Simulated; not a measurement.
# HgSe (F-43m): a series of runs, part 2 of 2

### Step 4. Single point, PBE

The input, input.yaml:

```yaml
crystal:
  lattice:
    - [0.0, 3.039, 3.039]
    - [3.039, 0.0, 3.039]
    - [3.039, 3.039, 0.0]
  atoms:
    - { symbol: Hg, position: [0.0, 0.0, 0.0] }
    - { symbol: Se, position: [0.75, 0.75, 0.75] }
kpoints:
  mp_grid: { grid: [8, 8, 8] }
scf:
  occupations: { method: gaussian, width: 0.029 }
hamiltonian:
  xc: pbe
  pseudopotentials: { kind: all_electron, lapw: { basis_error: 0.001 } }
output:
  forces: true
  stress: true
  eigenvalues: true
```

Potentials or basis: all-electron LAPW, scalar-relativistic.

Started as:

```
> dft run input.yaml --threads 1 --pin off --max-ram 3072MiB --backend cpu --events-out ev --progress --plain --runs-dir out
```

Output:

```text
Warning: RAYON_NUM_THREADS=1 ignored (pool sized by the plan → 1); use --threads N
LAPW: plane waves up to 8.540 Å⁻¹, error target 1.0e-3 eV per atom; small_component_spin mean_spin; Se in spheres of 1.257 Å, 24 of its electrons in bands, Dirac shells []; Hg in spheres of 1.375 Å, 44 of its electrons in bands, Dirac shells [] (how accurate: hamiltonian.pseudopotentials.lapw.basis_error, Limitations)
Engine: dft, x86_64-unknown-linux-gnu
Pseudopotentials: kind: all_electron
Pseudopotential: Hg, LAPW, valence charge 44, lapw/all_electron/scalar/gaussian/Hg, Koelling and Harmon's equation, gaussian nucleus
Pseudopotential: Se, LAPW, valence charge 24, lapw/all_electron/scalar/gaussian/Se, Koelling and Harmon's equation, gaussian nucleus
Functional definition: PBE
  parameter kappa = 0.804
  parameter beta = 0.06672455060314922
  exchange = pbe_x(kappa = kappa, mu = beta*pi^2/3)
  correlation = pbe_c(beta = beta)
Crystal: 2 atoms, lattice volume = 56.133 Å³
Basis set: ecut = 277.8775817123589 eV, 609 PW (Γ), exchange–correlation at level 2
Bands: 41, of which v1, the nominal top of the filled ones, is band 34 counted from 1 (33 counted from 0)
Symmetry: 24 space group operations
Space group: F-43m (ITA 216), of the structure as read, at distance tolerance 3.8e-5 Å
k-points: 29 of 512 (time reversal used)
Non-local potential: Hg, projectors of the file, none
Non-local potential: Se, projectors of the file, none
Initial density: superposition of atomic densities (chi_scale 0.1, normalization cell, long waves kept (reshape's long-wave potential 0.00 eV rms))
Initial wavefunctions: plane waves of lowest kinetic energy (no species holds an atomic orbital)
Functional: x = pbe(κ = 0.804, μ = 0.2195149727645171), c = pbe(β = 0.06672455060314922)
iter 1 solved again at ethr=1.09e-3 eV; its pass at ethr=1.00e-1 eV (dr2=7.41e-1 eV) is discarded
SCF iter   1: F=—  HF=-599956.183762 eV  |F-HF|=—  |Δ(HF+E_count)|=         —  Δρ=2.58e-2  dr2=7.42e-1  ethr=1.09e-3  ⟨swp⟩=2.0  Hψ=7339  notcnv=0
preconditioner: auto → none  [insulator: Δε(μ)=0.707 eV  Ē_g=13.348 eV  σ=0.029 eV  W_gap=0.67  n_scr=14 (ndim 8)  ℏωp=21.0 eV  f_vac=0.332  D(μ)=0.21/eV (n_scr^D=0)  ε∞_Penn≈3.5]
iter 2 solved again at ethr=4.10e-5 eV; its pass at ethr=1.09e-3 eV (dr2=2.79e-2 eV) is discarded
SCF iter   2: F=—  HF=-599955.919488 eV  |F-HF|=—  |Δ(HF+E_count)|=   2.64e-1  Δρ=6.98e-3  dr2=2.79e-2  ethr=4.10e-5  ⟨swp⟩=2.0  Hψ=6227  notcnv=0
SCF iter   3: F=—  HF=-599955.875381 eV  |F-HF|=—  |Δ(HF+E_count)|=   4.41e-2  Δρ=4.06e-3  dr2=8.14e-3  ethr=4.10e-5  ⟨swp⟩=2.1  Hψ=3656  notcnv=0
SCF iter   4: F=—  HF=-599955.875151 eV  |F-HF|=—  |Δ(HF+E_count)|=         —  Δρ=1.16e-3  dr2=5.79e-4  ethr=1.20e-5  ⟨swp⟩=2.0  Hψ=3484  notcnv=0
the basis was enlarged: its passes take 42.3 KiB over the memory plan, 1 of 1 planned eigensolver slots
SCF iter   5: F=—  HF=-599955.875210 eV  |F-HF|=—  |Δ(HF+E_count)|=   5.90e-5  Δρ=1.55e-4  dr2=7.31e-6  ethr=8.51e-7  ⟨swp⟩=2.0  Hψ=3480  notcnv=0
SCF iter   6: F=—  HF=-599955.875216 eV  |F-HF|=—  |Δ(HF+E_count)|=   6.34e-6  Δρ=3.95e-5  dr2=7.30e-7  ethr=1.07e-8  ⟨swp⟩=3.0  Hψ=3510  notcnv=0
SCF iter   7: F=-599955.875218 eV  HF=-599955.875217 eV  |F-HF|=8.25e-8  |Δ(HF+E_count)|=   1.24e-6  Δρ=8.59e-6  dr2=2.74e-8  ethr=1.07e-9  ⟨swp⟩=3.0  Hψ=3621  notcnv=0
SCF 1 converged in 7 iterations: F = -599955.875218 eV  dr2 = 2.74e-8
SCF converged after 7 iterations
Free energy (F): -599955.875218 eV
Harris-Foulkes:  -599955.875217 eV  (|F-HF|=8.25e-8)
Internal energy: -599955.875130 eV  (E = F + TS)
E sigma→0 (E₀):  -599955.875174 eV
Entropy (-TS):   -0.000087 eV (-0.044 meV/atom)
Fermi energy:    10.480127 eV
--- Per-component energies (eV) ---
  E_band       = -6518.458691
  E_kinetic    = 678426.488582
  E_xc         = -12531.981040
  E_electrostatic = -1265850.382673  (all electrons and nuclei)
  E_smearing   = -0.000087  (= −TS)
  E_closure    = 0.000000  (closes the sum)
  E_atoms      = -599951.844418  (free atoms, spherical and without spin; not in F)
  Σ components = -599955.875218   (vs F -599955.875218, Δ=0.00e0)
  Basis errors (estimates in eV, not in F): energy 4.4e-4 per atom: plane waves 4.0e-4 (2.4e-4 summed), levels above the bands 0.0e0, relativity 5.8e-8, radial functions 3.9e-5, core shells 3.1e-8; eigenvalues (radial functions only) 1.5e-6; not estimated: angular momenta, meshes, grids; target (lapw.basis_error) 1.0e-3; muffin-tin radii Se 1.257 Å, Hg 1.375 Å
--- Forces (eV/Å), atoms counted from 1 ---
  atom   1  Hg     0.00000000    -0.00000000    -0.00000000
  atom   2  Se    -0.00000000     0.00000000    -0.00000000
  max |Σ_I F_I| component: 3.70e-17 eV/Å
--- Stress (GPa, compression-positive) ---
        4.724325       0.000000      -0.000000
        0.000000       4.724325       0.000000
       -0.000000       0.000000       4.724325
  P = ⅓ Tr σ = 4.7243 GPa (47.243 kbar)
--- Band table (eV; the first three rows and the last of 29) ---
  k-point 0: bands = ["-334.2476", "-334.2476", "-334.2451", "-334.2451", "-334.2451", "-197.3657", "-136.8324", "-136.8324", "-136.8324", "-104.0146", "-81.9469", "-81.9469", "-81.9469", "-81.9455", "-81.9455", "-81.9455", "-81.9439", "-52.4800", "-52.4800", "-52.4800", "-37.0452", "-37.0452", "-37.0452", "-37.0419", "-37.0419", "-3.0062", "3.2912", "3.2912", "3.2912", "4.0388", "4.0388", "9.5424", "10.4713", "10.4713", "10.4713", "15.9693", "15.9693", "15.9693", "18.9917", "21.8347", "21.8347"]
  k-point 1: bands = ["-334.2476", "-334.2476", "-334.2451", "-334.2451", "-334.2451", "-197.3657", "-136.8324", "-136.8324", "-136.8324", "-104.0146", "-81.9469", "-81.9469", "-81.9469", "-81.9455", "-81.9455", "-81.9455", "-81.9439", "-52.4801", "-52.4800", "-52.4800", "-37.0452", "-37.0451", "-37.0451", "-37.0419", "-37.0419", "-2.9393", "3.3200", "3.3219", "3.3219", "4.0365", "4.0365", "8.6264", "10.3119", "10.3119", "11.0909", "15.6295", "16.1865", "16.1865", "19.9759", "20.9378", "20.9378"]
  k-point 2: bands = ["-334.2476", "-334.2476", "-334.2451", "-334.2451", "-334.2451", "-197.3657", "-136.8324", "-136.8324", "-136.8324", "-104.0146", "-81.9469", "-81.9469", "-81.9469", "-81.9455", "-81.9455", "-81.9455", "-81.9439", "-52.4802", "-52.4800", "-52.4800", "-37.0452", "-37.0452", "-37.0452", "-37.0419", "-37.0419", "-2.7728", "3.3900", "3.3900", "3.4637", "4.0419", "4.0419", "7.2199", "9.9558", "9.9558", "11.5488", "15.8366", "16.5737", "16.5737", "20.0280", "20.6320", "20.6320"]
  k-point 28: bands = ["-334.2476", "-334.2476", "-334.2451", "-334.2451", "-334.2451", "-197.3657", "-136.8324", "-136.8324", "-136.8324", "-104.0146", "-81.9469", "-81.9469", "-81.9469", "-81.9455", "-81.9455", "-81.9455", "-81.9439", "-52.4803", "-52.4803", "-52.4802", "-37.0453", "-37.0452", "-37.0452", "-37.0419", "-37.0418", "-2.3641", "3.5854", "3.6911", "3.9581", "3.9840", "4.6600", "5.1698", "7.7217", "8.0469", "14.1013", "15.6069", "16.5678", "17.9402", "20.7005", "22.8501", "22.9598"]
```

It took 20 s on 1 thread of Intel Xeon Platinum 8175M at 2.50GHz (Skylake/Cascade Lake), shared host; peak memory 0.35 GiB.

Results:

```yaml
Free_energy: -599955.8752 eV
Pressure: 4.7 GPa
Band_gap_on_the_k_mesh: none (metal or under the smearing width)
```

Spin-orbit coupling is left out, which matters for the levels of Hg.

### Step 5. The runs side by side

```tsv
task	level	cell	cutoff (eV)	smearing	gap on the mesh (eV)	pressure (GPa)
relaxation of cell and atoms	revPBE+D4	relaxed	-	fermi-dirac 0.05 eV	-	0.0
single point	PBE	as given	278	gaussian 0.021 eV	none	4.7
single point	PBE	as given	278	gaussian 0.029 eV	none	4.7
```

Alike in all rows: potentials or basis all-electron LAPW, scalar-relativistic; no spin polarisation; k mesh 8 × 8 × 8; basis error allowed 0.001 eV/atom.

Compare energies only between runs with the same functional and basis.
